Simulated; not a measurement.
**La₂O₃ — quadrupolar parameters**

The cell is a computed structure from the Materials Project (it need not be an observed phase), taken as it stands.

```
La O
1.0
     3.93078    0.00000    0.00000
    -1.96539    3.40415    0.00000
     0.00000    0.00000    6.11195
La O
2 3
Direct
  0.66667 0.33333 0.75376
  0.33333 0.66667 0.24624
  0.66667 0.33333 0.35411
  0.33333 0.66667 0.64589
  0.00000 0.00000 0.00000
```

Atom numbers follow the list; atoms alike are taken as one site, whose name carries the number of the first.

Computed with an electronic-structure code: DFT, PBE, plane waves and PAW, scalar-relativistic, 420 eV cutoff, Γ-centred 7×7×4 k-points, Fermi–Dirac smearing 0.02 eV.

C_Q = eQV_zz/h, which is 24.18 MHz for Q = 1 b and V_zz = 10²¹ V/m²; η = (V_xx − V_yy)/V_zz. ν_Q = 3|C_Q|/[2I(2I − 1)].

¹³⁹La: I = 7/2, Q = 206.0 mb; ¹⁷O: I = 5/2, Q = -25.58 mb. Q values from Pyykkö, Mol. Phys. 116, 1328 (2018).

**Question.** Give the quadrupolar parameters of the distinct sites.

**Answer.** 

```json
{"site": "La", "atoms (order as listed)": "1, 2", "first shell": "7 O at 2.36–2.72 Å", "C_Q (MHz)": "56.0", "η": "0.00", "ν_Q (MHz)": "4.00"}
{"site": "O3", "atoms (order as listed)": "3, 4", "first shell": "4 La at 2.36–2.44 Å", "C_Q (MHz)": "-0.504", "η": "0.00", "ν_Q (MHz)": "0.076"}
{"site": "O5", "atoms (order as listed)": "5", "first shell": "6 La at 2.72 Å", "C_Q (MHz)": "0.546", "η": "0.00", "ν_Q (MHz)": "0.082"}
```

An axis of threefold or higher order runs through La, O3 and O5, so V_zz lies along it and η is zero.

Without spin–orbit coupling (the program notes it for La) the gradients can shift by some per cent, and by up to a factor of two, as the program warns.

Run time: the run behind this (5 atoms in its input) took 8.1 s on one thread of Arm Neoverse V2, with a peak memory of 0.42 GiB. Command: `dft run input.yaml --threads 1 --pin off --max-ram 3072MiB --backend cpu --events-out ev --progress --plain --runs-dir out`. The host was shared, so the time is rough. The program was a development build.
